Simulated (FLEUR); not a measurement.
# TiAs (P6_3/mmc) in FLEUR: notebook

The runs below take TiAs through band structure, equation of state, with LDA.

Program: FLEUR MaX-R8.1 (later development tree). These are calculated values, not measurements. Logs are shortened: lines on timing, memory, paths and dates and some standing lists are left out, and cuts for length are marked.

**1. Starting point**

The structure is hexagonal, space group P6_3/mmc (No. 194). The conventional cell has a = 3.680 Å, b = 3.680 Å, c = 6.024 Å, α = 90.00°, β = 90.00°, γ = 120.00°. As (site symmetry -6m2) has 6 Ti at 2.60 Å as nearest neighbours. Around Ti (site symmetry -3m) lie 6 As at 2.60 Å.

The cell is a database's computed one.

**2. Band structure, LDA**

Contents of inp.xml:

```xml
<?xml version="1.0" encoding="UTF-8" standalone="no"?>
<fleurInput fleurInputVersion="0.39">
   <comment>
      TiAs                                                                                                
   </comment>
   <calculationSetup>
      <cutoffs Kmax="4.3" Gmax="13.3" GmaxXC="13.3" numbands="0"/>
      <scfLoop itmax="60" minDistance="0.00001" maxIterBroyd="15" imix="Anderson" alpha="0.05" precondParam="0.0" spinf="2.0" sdNocoIR="T"/>
      <coreElectrons ctail="T" frcor="F" kcrel="0" coretail_lmax="0"/>
      <xcFunctional name="vwn" relativisticCorrections="F"/>
      <magnetism jspins="1"/>
      <soc l_soc="F" theta="0.0" phi="0.0" spav="F"/>
      <expertModes spex="0" secvar="F"/>
      <geometryOptimization l_f="F" forcealpha="1.0" forcemix="BFGS" epsdisp="0.00001" epsforce="0.00001"/>
      <ldaU l_linMix="F" mixParam="0.05" spinf="1.0"/>
   </calculationSetup>
   <cell>
      <bzIntegration valenceElectrons="66.0" mode="hist" fermiSmearingEnergy="0.00183747">
         <kPointListSelection listName="default-1"/>
         <!-- k-points included here -->
         <xi:include xmlns:xi="http://www.w3.org/2001/XInclude" href="kpts.xml"> </xi:include>
      </bzIntegration>
      <!-- symmetry operations included here -->
      <xi:include xmlns:xi="http://www.w3.org/2001/XInclude" href="sym.xml"> </xi:include>
      <bulkLattice scale="1.0">
[... 36 lines left out ...]
         <lo type="SCLO" l="1" n="3" eDeriv="0"/>
         <lo type="SCLO" l="1" n="3" eDeriv="1"/>
         <lo type="SCLO" l="2" n="3" eDeriv="2"/>
         <lo type="SCLO" l="3" n="4" eDeriv="2"/>
      </species>
   </atomSpecies>
   <atomGroups>
      <atomGroup species="Arsenic (As)">
         <relPos label="                   1">1.000/3.000 -1.000/3.000 1.000/4.000</relPos>
         <relPos label="                   2">-1.000/3.000 1.000/3.000 -1.000/4.000</relPos>
         <force calculate="T" relaxXYZ="TTT"/>
      </atomGroup>
      <atomGroup species="Titanium (Ti)">
         <relPos label="                   3">.0000000000 .0000000000 .0000000000</relPos>
         <relPos label="                   4">.0000000000 .0000000000 1.000/2.000</relPos>
         <force calculate="T" relaxXYZ="TTT"/>
      </atomGroup>
   </atomGroups>
   <output dos="F" band="F" slice="F">
      <checks vchk="F" cdinf="F"/>
      <bandDOS minEnergy="-.5*Htr" maxEnergy="0.5*Htr" sigma="0.015" storeEVData="T"/>
      <vacuumDOS vacdos="F" integ="F" star="F" nstars="0" locx1="0.0" locy1="0.0" locx2="0.0" locy2="0.0" nstm="0" tworkf="0.0"/>
      <unfoldingBand unfoldBand="F" supercellX="1" supercellY="1" supercellZ="1"/>
      <plotting iplot="0" polar="F">
         <plot TwoD="T" vec1="  1.0  0.0  0.0" vec2="  0.0  1.0  0.0" vec3="  0.0  0.0  1.0" zero="  0.0  0.0  0.0" file="plot"/>
      </plotting>
      <chargeDensitySlicing numkpt="0" minEigenval="0.0" maxEigenval="0.0" nnne="0" pallst="F"/>
      <specialOutput eonly="F"/>
      <moessbauerParams electricFieldGradient="T" isomerShift="T" coreHyperfine="T" valenceHyperfine="T"/>
      <magneticCircularDichroism mcd="F" energyLo="-10.0" energyUp="0.0"/>
   </output>
  <!-- We include the file relax.xml here to enable relaxations (see documentation) -->
  <xi:include xmlns:xi="http://www.w3.org/2001/XInclude" href="relax.xml"> <xi:fallback/> </xi:include>
</fleurInput>
```

Contents of crystal.txt:

```
TiAs
&input cartesian=F /
3.6801875022  0.0000000000  0.0000000000
-1.8400937511  3.1871358676  0.0000000000
0.0000000000  0.0000000000  6.0236670400
1.8897261246
1.0 1.0 1.0

4
33 0.3333333334  0.6666666668  0.2500000000
33 0.6666666668  0.3333333334  0.7500000000
22 0.0000000001  0.0000000001  0.0000000000
22 0.0000000001  0.0000000001  0.5000000000

&kpt div1=8 div2=8 div3=5 gamma=T /
```

Contents of inp.xml (bands):

```
<?xml version="1.0" encoding="UTF-8" standalone="no"?>
<fleurInput fleurInputVersion="0.39">
   <comment>
      TiAs                                                                                                
   </comment>
   <calculationSetup>
      <cutoffs Kmax="4.3" Gmax="13.3" GmaxXC="13.3" numbands="0"/>
      <scfLoop itmax="60" minDistance="0.00001" maxIterBroyd="15" imix="Anderson" alpha="0.05" precondParam="0.0" spinf="2.0" sdNocoIR="T"/>
      <coreElectrons ctail="T" frcor="F" kcrel="0" coretail_lmax="0"/>
      <xcFunctional name="vwn" relativisticCorrections="F"/>
      <magnetism jspins="1"/>
      <soc l_soc="F" theta="0.0" phi="0.0" spav="F"/>
      <expertModes spex="0" secvar="F"/>
      <geometryOptimization l_f="F" forcealpha="1.0" forcemix="BFGS" epsdisp="0.00001" epsforce="0.00001"/>
      <ldaU l_linMix="F" mixParam="0.05" spinf="1.0"/>
   </calculationSetup>
   <cell>
      <bzIntegration valenceElectrons="66.0" mode="hist" fermiSmearingEnergy="0.00183747">
         <kPointListSelection listName="path-1"/>
         <!-- k-points included here -->
         <xi:include xmlns:xi="http://www.w3.org/2001/XInclude" href="kpts.xml"> </xi:include>
      </bzIntegration>
      <!-- symmetry operations included here -->
      <xi:include xmlns:xi="http://www.w3.org/2001/XInclude" href="sym.xml"> </xi:include>
[... 37 lines left out ...]
         <lo type="SCLO" l="1" n="3" eDeriv="0"/>
         <lo type="SCLO" l="1" n="3" eDeriv="1"/>
         <lo type="SCLO" l="2" n="3" eDeriv="2"/>
         <lo type="SCLO" l="3" n="4" eDeriv="2"/>
      </species>
   </atomSpecies>
   <atomGroups>
      <atomGroup species="Arsenic (As)">
         <relPos label="                   1">1.000/3.000 -1.000/3.000 1.000/4.000</relPos>
         <relPos label="                   2">-1.000/3.000 1.000/3.000 -1.000/4.000</relPos>
         <force calculate="T" relaxXYZ="TTT"/>
      </atomGroup>
      <atomGroup species="Titanium (Ti)">
         <relPos label="                   3">.0000000000 .0000000000 .0000000000</relPos>
         <relPos label="                   4">.0000000000 .0000000000 1.000/2.000</relPos>
         <force calculate="T" relaxXYZ="TTT"/>
      </atomGroup>
   </atomGroups>
   <output dos="F" band="T" slice="F">
      <checks vchk="F" cdinf="F"/>
      <bandDOS minEnergy="-.5*Htr" maxEnergy="0.5*Htr" sigma="0.015" storeEVData="T"/>
      <vacuumDOS vacdos="F" integ="F" star="F" nstars="0" locx1="0.0" locy1="0.0" locx2="0.0" locy2="0.0" nstm="0" tworkf="0.0"/>
      <unfoldingBand unfoldBand="F" supercellX="1" supercellY="1" supercellZ="1"/>
      <plotting iplot="0" polar="F">
         <plot TwoD="T" vec1="  1.0  0.0  0.0" vec2="  0.0  1.0  0.0" vec3="  0.0  0.0  1.0" zero="  0.0  0.0  0.0" file="plot"/>
      </plotting>
      <chargeDensitySlicing numkpt="0" minEigenval="0.0" maxEigenval="0.0" nnne="0" pallst="F"/>
      <specialOutput eonly="F"/>
      <moessbauerParams electricFieldGradient="T" isomerShift="T" coreHyperfine="T" valenceHyperfine="T"/>
      <magneticCircularDichroism mcd="F" energyLo="-10.0" energyUp="0.0"/>
   </output>
  <!-- We include the file relax.xml here to enable relaxations (see documentation) -->
  <xi:include xmlns:xi="http://www.w3.org/2001/XInclude" href="relax.xml"> <xi:fallback/> </xi:include>
</fleurInput>
```

Potentials or basis: all-electron, FLAPW.

Command:

```
> inpgen -f crystal.txt -profile fastHighL
> # inp.xml edited to the form shown
> fleur_MPI
> fleur_MPI   # second run, on inp.xml (bands)
```

Log:

```text
Welcome to FLEUR        (www.flapw.de)
      MaX-Release 8.1          (www.max-centre.eu)

 ========== k-point set info ==========
 Selected k-point list: default-1
 k-point list type: mesh
 8 x 8 x 5
 Number of k points: 30

 ------------Calculation Setup---------------------------
 Number of MPI-tasks      :            1
 Number of PE/node        :            1
 Number of OMP-threads    :            1
 Most efficient MPI parallelization for:
           1           2           3           5           6          10          15          30
 Additional eigenvalue parallelization possible
 Number of basis functions:          828
 Approximate size of matrices (H+S) per k-point:         0.010 GB
 --------------------------------------------------------
 Iteration:     1   Distance:       7.61587449 me/bohr^3
 Iteration:     2   Distance:       6.79000314 me/bohr^3
 Iteration:     3   Distance:       3.74156816 me/bohr^3
 Iteration:     4   Distance:       2.75427106 me/bohr^3
 Iteration:     5   Distance:       1.66860598 me/bohr^3
 Iteration:     6   Distance:       0.93247582 me/bohr^3
 Iteration:     7   Distance:       0.27477683 me/bohr^3
 Iteration:     8   Distance:       0.05930536 me/bohr^3
 Iteration:     9   Distance:       0.05188217 me/bohr^3
 Iteration:    10   Distance:       0.00607847 me/bohr^3
 Iteration:    11   Distance:       0.00310570 me/bohr^3
 Iteration:    12   Distance:       0.00174686 me/bohr^3
 Iteration:    13   Distance:       0.00033467 me/bohr^3
 Iteration:    14   Distance:       0.00035135 me/bohr^3
 Iteration:    15   Distance:       0.00006795 me/bohr^3
 Iteration:    16   Distance:       0.00005409 me/bohr^3
 Iteration:    17   Distance:       0.00001898 me/bohr^3
 Iteration:    18   Distance:       0.00000708 me/bohr^3

 ********************************************************************
 Run finished successfully
 Stop message:
   all done
 ********************************************************************
```

Run time: 2 min. Hardware: 1 thread of Intel Xeon 6975P-C (Granite Rapids), shared host; peak memory 0.08 GiB.

What came out:

* Free energy: -169263.4055 eV
* Band gap along the path: none (metal or under the smearing width)
* Valence electrons inside the program's atomic spheres: As 19.34; Ti 10.13 (radii As 2.28, Ti 2.28 bohr)

Levels at the corners of the path, in eV from the Fermi level:
```csv
point,band 29,band 30,band 31,band 32,band 33,band 34,band 35,band 36,band 37,band 38
Γ,-2.86,-1.34,-0.23,-0.23,-0.06,-0.06,0.80,0.84,0.84,1.49
M,-3.48,-2.97,-2.89,-1.51,-1.39,0.55,1.03,1.04,1.28,1.52
K,-4.36,-3.08,-3.08,-2.24,0.27,0.87,0.87,0.98,0.98,1.62
Γ,-2.86,-1.34,-0.23,-0.23,-0.06,-0.06,0.80,0.84,0.84,1.49
A,-1.98,-1.98,-1.98,-1.98,0.37,0.37,0.37,0.37,1.02,1.02
L,-2.54,-2.54,-2.29,-2.29,-0.31,-0.31,1.20,1.20,1.54,1.54
H,-3.78,-3.78,-2.65,-2.65,0.23,0.23,0.94,0.94,1.79,1.79
A,-1.98,-1.98,-1.98,-1.98,0.37,0.37,0.37,0.37,1.02,1.02
L,-2.54,-2.54,-2.29,-2.29,-0.31,-0.31,1.20,1.20,1.54,1.54
M,-3.48,-2.97,-2.89,-1.51,-1.39,0.55,1.03,1.04,1.28,1.52
K,-4.36,-3.08,-3.08,-2.24,0.27,0.87,0.87,0.98,0.98,1.62
H,-3.78,-3.78,-2.65,-2.65,0.23,0.23,0.94,0.94,1.79,1.79
```

Core levels (eV from the Fermi level):
| atom | levels |
| --- | --- |
| 1 As | 1s1/2 -11689.9, 2s1/2 -1478.3, 2p1/2 -1321.6, 2p3/2 -1285.1, 3s1/2 -183.9 |
| 2 As | 1s1/2 -11689.9, 2s1/2 -1478.3, 2p1/2 -1321.6, 2p3/2 -1285.1, 3s1/2 -183.9 |
| 3 Ti | 1s1/2 -4849.8, 2s1/2 -530.0, 2p1/2 -442.3, 2p3/2 -436.6 |
| 4 Ti | 1s1/2 -4849.8, 2s1/2 -530.0, 2p1/2 -442.3, 2p3/2 -436.6 |

**3. Equation of state, LDA, 16.60 Å³/atom (volume scaled by 0.94)**

Changes to inp.xml since step 2:

```diff
@@ -6,3 +6,3 @@
    <calculationSetup>
-      <cutoffs Kmax="4.3" Gmax="13.3" GmaxXC="13.3" numbands="0"/>
+      <cutoffs Kmax="4.43" Gmax="13.7" GmaxXC="13.7" numbands="0"/>
       <scfLoop itmax="60" minDistance="0.00001" maxIterBroyd="15" imix="Anderson" alpha="0.05" precondParam="0.0" spinf="2.0" sdNocoIR="T"/>
@@ -24,3 +24,3 @@
       <xi:include xmlns:xi="http://www.w3.org/2001/XInclude" href="sym.xml"> </xi:include>
-      <bulkLattice scale="1.0">
+      <bulkLattice scale="0.9795861087">
          <bravaisMatrix>
@@ -34,3 +34,3 @@
       <species name="Arsenic (As)" element="As" atomicNumber="33">
-         <mtSphere radius="2.28" gridPoints="753" logIncrement="0.016"/>
+         <mtSphere radius="2.21" gridPoints="753" logIncrement="0.016"/>
          <atomicCutoffs lmax="9" lnonsphr="9"/>
@@ -51,3 +51,3 @@
       <species name="Titanium (Ti)" element="Ti" atomicNumber="22">
-         <mtSphere radius="2.28" gridPoints="753" logIncrement="0.016"/>
+         <mtSphere radius="2.21" gridPoints="753" logIncrement="0.016"/>
          <atomicCutoffs lmax="9" lnonsphr="9"/>
```

Potentials or basis: all-electron, FLAPW.

Command:

```
> inpgen -f crystal.txt -profile fastHighL
> # inp.xml edited to the form shown
> fleur_MPI
```

Log:

```text
Welcome to FLEUR        (www.flapw.de)
      MaX-Release 8.1          (www.max-centre.eu)

 ========== k-point set info ==========
 Selected k-point list: default-1
 k-point list type: mesh
 8 x 8 x 5
 Number of k points: 30

 ------------Calculation Setup---------------------------
 Number of MPI-tasks      :            1
 Number of PE/node        :            1
 Number of OMP-threads    :            1
 Most efficient MPI parallelization for:
           1           2           3           5           6          10          15          30
 Additional eigenvalue parallelization possible
 Number of basis functions:          843
 Approximate size of matrices (H+S) per k-point:         0.011 GB
 --------------------------------------------------------
 Iteration:     1   Distance:       7.68531592 me/bohr^3
 Iteration:     2   Distance:       6.93116204 me/bohr^3
 Iteration:     3   Distance:       3.65216103 me/bohr^3
 Iteration:     4   Distance:       2.49939700 me/bohr^3
 Iteration:     5   Distance:       1.56487646 me/bohr^3
 Iteration:     6   Distance:       0.75653166 me/bohr^3
 Iteration:     7   Distance:       0.28777508 me/bohr^3
 Iteration:     8   Distance:       0.06060599 me/bohr^3
 Iteration:     9   Distance:       0.04675124 me/bohr^3
 Iteration:    10   Distance:       0.00598207 me/bohr^3
 Iteration:    11   Distance:       0.00228138 me/bohr^3
 Iteration:    12   Distance:       0.00181285 me/bohr^3
 Iteration:    13   Distance:       0.00026264 me/bohr^3
 Iteration:    14   Distance:       0.00009110 me/bohr^3
 Iteration:    15   Distance:       0.00004957 me/bohr^3
 Iteration:    16   Distance:       0.00004009 me/bohr^3
 Iteration:    17   Distance:       0.00001448 me/bohr^3
 Iteration:    18   Distance:       0.00000588 me/bohr^3

 ********************************************************************
 Run finished successfully
 Stop message:
   all done
 ********************************************************************
```

Run time: 1.9 min. Hardware: 1 thread of Intel Xeon 6975P-C (Granite Rapids), shared host; peak memory 0.08 GiB.

Results:

| Property | Result |
| --- | --- |
| Free energy | -169263.4887 eV |
| Band gap on the k mesh | none (metal or under the smearing width) |
| Valence electrons inside the program's atomic spheres | As 19.17; Ti 10.05 (radii As 2.21, Ti 2.21 bohr) |

**4. Equation of state, LDA, 16.96 Å³/atom (volume scaled by 0.96)**

Changes to inp.xml since step 3:

```diff
@@ -24,3 +24,3 @@
       <xi:include xmlns:xi="http://www.w3.org/2001/XInclude" href="sym.xml"> </xi:include>
-      <bulkLattice scale="0.9795861087">
+      <bulkLattice scale="0.9864848297">
          <bravaisMatrix>
```

Command:

```
> inpgen -f crystal.txt -profile fastHighL
> # inp.xml edited to the form shown
> fleur_MPI
```

Wall time 2 min (1 thread of Intel Xeon 6975P-C (Granite Rapids), shared host); peak memory 0.08 GiB.

The run converged. Its results:

```yaml
Free_energy: -169263.4833 eV
Band_gap_on_the_k_mesh: none (metal or under the smearing width)
Valence_electrons_inside_the_program's_atomic_spheres: As 19.15; Ti 10.02 (radii As 2.21, Ti 2.21 bohr)
```

**5. Equation of state, LDA, 17.66 Å³/atom**

Changes to inp.xml since step 4:

```diff
@@ -24,3 +24,3 @@
       <xi:include xmlns:xi="http://www.w3.org/2001/XInclude" href="sym.xml"> </xi:include>
-      <bulkLattice scale="0.9864848297">
+      <bulkLattice scale="1.0000000000">
          <bravaisMatrix>
```

Command:

```
> inpgen -f crystal.txt -profile fastHighL
> # inp.xml edited to the form shown
> fleur_MPI
```

It took 2 min on 1 thread of Intel Xeon 6975P-C (Granite Rapids), shared host; peak memory 0.08 GiB.

Results (log left out):

```
Free energy                                           : -169263.4035 eV
Band gap on the k mesh                                : none (metal or under the smearing width)
Valence electrons inside the program's atomic spheres : As 19.12; Ti 9.98 (radii As 2.21, Ti 2.21 bohr)
```

**6. Equation of state, LDA, 18.37 Å³/atom (volume scaled by 1.04)**

Changes to inp.xml since step 5:

```diff
@@ -24,3 +24,3 @@
       <xi:include xmlns:xi="http://www.w3.org/2001/XInclude" href="sym.xml"> </xi:include>
-      <bulkLattice scale="1.0000000000">
+      <bulkLattice scale="1.0131594038">
          <bravaisMatrix>
```

Potentials or basis: all-electron, FLAPW.

Command:

```
> inpgen -f crystal.txt -profile fastHighL
> # inp.xml edited to the form shown
> fleur_MPI
```

It took 2.2 min on 1 thread of Intel Xeon 6975P-C (Granite Rapids), shared host; peak memory 0.09 GiB.

It converged, with:

```yaml
Free_energy: -169263.2474 eV
Band_gap_on_the_k_mesh: none (metal or under the smearing width)
Valence_electrons_inside_the_program's_atomic_spheres: As 19.08; Ti 9.94 (radii As 2.21, Ti 2.21 bohr)
```

**7. Equation of state, LDA, 18.72 Å³/atom (volume scaled by 1.06)**

Changes to inp.xml since step 6:

```diff
@@ -24,3 +24,3 @@
       <xi:include xmlns:xi="http://www.w3.org/2001/XInclude" href="sym.xml"> </xi:include>
-      <bulkLattice scale="1.0131594038">
+      <bulkLattice scale="1.0196128224">
          <bravaisMatrix>
```

Command:

```
> inpgen -f crystal.txt -profile fastHighL
> # inp.xml edited to the form shown
> fleur_MPI
```

Wall time 2.1 min (1 thread of Intel Xeon 6975P-C (Granite Rapids), shared host); peak memory 0.09 GiB.

Results (log left out):

- Free energy: -169263.1456 eV
- Band gap on the k mesh: none (metal or under the smearing width)
- Valence electrons inside the program's atomic spheres: As 19.07; Ti 9.92 (radii As 2.21, Ti 2.21 bohr)

**8. Equation of state, LDA**

This step only gathers the single runs of the series.

Results:

- Equilibrium volume: 16.70 Å³/atom
- Bulk modulus at fixed shape and positions: 138 GPa
- Pressure derivative of the bulk modulus: 4.3 (rough: it moves with the points fitted)

Energy against volume, from the lowest point:
| volume (Å³/atom) | energy (meV/atom) |
| --- | --- |
| 16.603 | 0.00 |
| 16.957 | 1.36 |
| 17.663 | 21.31 |
| 18.370 | 60.33 |
| 18.723 | 85.77 |

Caveat: the cell was scaled at fixed shape and fractional positions, which overstates the stiffness of a crystal with free parameters, most of all of layers and chains.
